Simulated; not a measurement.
The system is TaCo3.

```xyz
4
Lattice="3.6700 0.0000 0.0000 0.0000 3.6700 0.0000 0.0000 0.0000 3.6700" Properties=species:S:1:pos:R:3 pbc="T T T"
Ta    0.0000    0.0000    0.0000
Co    1.8350    1.8350    0.0000
Co    1.8350    0.0000    1.8350
Co    0.0000    1.8350    1.8350
```

Base run:

* Program: an electronic-structure code
* Functional: PBEsol
* Potentials or basis: built-in PAW
* Cutoff: 420 eV (not typed: the program's choice for these potentials)
* k mesh: 6 × 6 × 6
* Occupations: fermi-dirac, width 0.05 eV
* Spin: collinear spin, ferromagnetic start
* Starting moments: [0.0, 4.0, 4.0, 4.0] μB
* Fixed moment: 12 μB

Its results: pressure 49.2 GPa; site moments Ta +1.72; Co +2.89 μB.

Problem. After a change of settings the same cell gave: pressure -8.7 GPa; site moments Ta -0.08; Co +1.06 μB. Which change was it?
A. fixed moment from 12 μB to 3 μB; moments at the start from [0.0, 4.0, 4.0, 4.0] to [0.0, 1.0, 1.0, 1.0]
B. fixed moment from 12 μB to 9 μB; moments at the start from [0.0, 4.0, 4.0, 4.0] to [0.0, 3.0, 3.0, 3.0]
C. fixed moment from 12 μB to 4.5 μB; moments at the start from [0.0, 4.0, 4.0, 4.0] to [0.0, 1.5, 1.5, 1.5]
D. fixed moment from 12 μB to 6 μB; moments at the start from [0.0, 4.0, 4.0, 4.0] to [0.0, 2.0, 2.0, 2.0]

Solution. A.

Caveats: the total moment is fixed, so each spin has its own Fermi level; the PAW data sets come from PBE, with cores solved anew for the run's functional, which leaves a small shift of forces and pressure; the thresholds are loose for stress; the pressure on the cell as given is tens of GPa (some runs).

Cost: 7 timed runs behind this (PBEsol single point; inputs of 4 atoms) took 1.6 to 2.2 s of wall time each (median 1.9 s), on 2 threads of Intel Xeon 6975P-C (Granite Rapids). Launch command: `dft run input.yaml --threads 2 --pin off --max-ram 5632MiB --backend cpu --events-out ev --progress --plain --runs-dir out`. The hosts were shared, and the program was a development build.
